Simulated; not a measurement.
BPO₄ (I-4): zone-centre phonons and dielectric response

Perturbation theory with PBEsol on the PBEsol cell, ground state and force constants on a 6×6×6 mesh. (Simulation; spin polarisation is off.)

Space group I-4 (No. 82), tetragonal; conventional cell a = 4.380 Å, c = 6.666 Å, 10.66 Å³ an atom. B is surrounded by 4 O at 1.47 Å; P is surrounded by 4 O at 1.54 Å; O is surrounded by 1 B at 1.47 Å and 1 P at 1.54 Å.

```xyz
6
Lattice="-2.1902 2.1902 3.3328 2.1902 -2.1902 3.3328 2.1902 2.1902 -3.3328" Properties=species:S:1:pos:R:3 pbc="T T T"
B     0.0000    2.1902    1.6664
P     0.0000    0.0000    0.0000
O     0.6026    1.1357    0.8464
O    -1.0545    1.5876    2.4864
O     1.5876    1.0545    4.1791
O     3.2447    0.6026   -0.8464
```

Optical modes without the longitudinal term:

| ω (cm⁻¹) | degeneracy | IR intensity, summed over the level ((D/Å)²/amu) |
| --- | --- | --- |
| 225 | 2 | 0.38 |
| 436 | 1 | 0.00 |
| 463 | 1 | 0.00 |
| 512 | 1 | 8.61 |
| 575 | 1 | 1.32 |
| 592 | 2 | 13.92 |
| 906 | 1 | 13.02 |
| 917 | 2 | 32.69 |
| 1028 | 1 | 25.45 |
| 1050 | 2 | 45.78 |
| 1099 | 1 | 0.00 |

The zone-centre optical frequencies run from 225 to 1099 cm⁻¹, none imaginary (the rest of the zone wasn't tested). With the long-range field the highest mode reaches 1248 cm⁻¹. Of the real levels 8 are infrared active, the strongest at 1050 cm⁻¹.

The clamped-ion dielectric constant comes out as 2.64 along x and y, 2.66 along z. With the ions relaxed, ε⁰ is 4.8 along x and y, 5.2 along z. Born charges, averaged over directions: B +2.76, P +3.74, O -1.62 e.

For comparison, on the r2SCAN cell the mean ε∞ is 2.53 with r2SCAN (ground state on 8×8×8; least gap 8.26 eV), 2.62 with PBE (ground state on 8×8×8; least gap 7.56 eV).

Timing: 8 timed runs behind this needed 6 s to 2.6 min of wall time each (median 36 s), on 4 threads of Intel Xeon Platinum 8259CL (Skylake/Cascade Lake). Of these: PBE band structure (6 atoms), 6 s; r2SCAN single point (6 atoms), 10 s; PBEsol relaxation (6 atoms), 28 s; PBE relaxation (6 atoms), 30 s; r2SCAN relaxation (6 atoms), 42 s; PBEsol phonon run, 62 s. The times give a sense of scale, and aren't a controlled comparison. The hosts were shared, and the program was a development build.
